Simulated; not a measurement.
## GaP: energy above lowest point against volume scale

Results calculated with an electronic-structure code, not measured. Free energy against uniform scaling of the volume at fixed shape and fractions; periodic cell, basis, potentials, k mesh and filling as listed.

The cell before it is scaled or strained (space group R-3m, No. 166):
```
GaP
1.0
      1.9430     1.1218     6.4308
     -1.9430     1.1218     6.4308
      0.0000    -2.2436     6.4308
Ga P
2 2
Direct
  0.43537 0.43537 0.43537
  0.56463 0.56463 0.56463
  0.05739 0.05739 0.05739
  0.94261 0.94261 0.94261
```

Settings of every row: functional PBEsol; dispersion none; potentials PAW; wave cutoff 450 eV; density cutoff 1800 eV; k mesh 6x6x6; k shift 0x0x0; occupations fixed; smearing width 0 eV; spin none.

Limits: the cell comes from a prototype or a list of computed structures and needn't be the stable phase.

```
row  volume scale  V (Å³/atom)  energy above lowest point (meV/atom)
  1          0.88       18.502                                    43
  2          0.92       19.343                                  10.4
  3          0.96       20.184                                     0
  4             1       21.025                                     ?
  5          1.04       21.866                                  28.5
  6          1.08       22.707                                  60.8
  7          1.12       23.548                                 101.9
```

Question: what energy above lowest point should row 4 give?

Worked fit of energy above lowest point. Take u = (V_r/V)^(2/3) − 1 with V_r = 21.025 Å³ an atom, which is twice the finite (Eulerian) strain; such expansions in the strain, on which the Birch-Murnaghan equation of state is built, carry the rest volume and the bulk modulus. The shown rows have u = 0.08896, 0.05716, 0.02759, -0.02581, -0.05001, -0.07277. Least squares give energy above lowest point = 7.27 − 554.1 × u + 10476 × u² + 3017 × u³ meV/atom; a parabola predicts inner rows, each left out in turn, worse (root mean square 0.55 against 0.025 meV/atom). All shown rows lie on it to the printed digit. Its lowest point lies at u = 0.0262, or V = 20.23 Å³ an atom, and the curvature there gives the bulk modulus at fixed shape and fractions, B = (4/9)(1 + u)² E″(u)/V = 79.4 GPa. Letting shape and atoms relax would as a rule lower it, by much in layered, chain or molecular crystals. The withheld row has u = 0, so the fit gives 7.27 − 554.1 × (0) + 10476 × (0)² + 3017 × (0)³ = 7.3 meV/atom.

The calculation gave 7.2 meV/atom. The fit lies 0.1 meV/atom (1.4 % of the value, 0.098 % of the column's range) above it, one unit of the last digit.

Run times: 7 timed runs behind this (inputs of 4 atoms) needed 1.3 to 1.5 s of wall time each (median 1.4 s), on one thread of Intel Xeon 6975P-C (Granite Rapids). The hosts were shared, and the program was a development build.
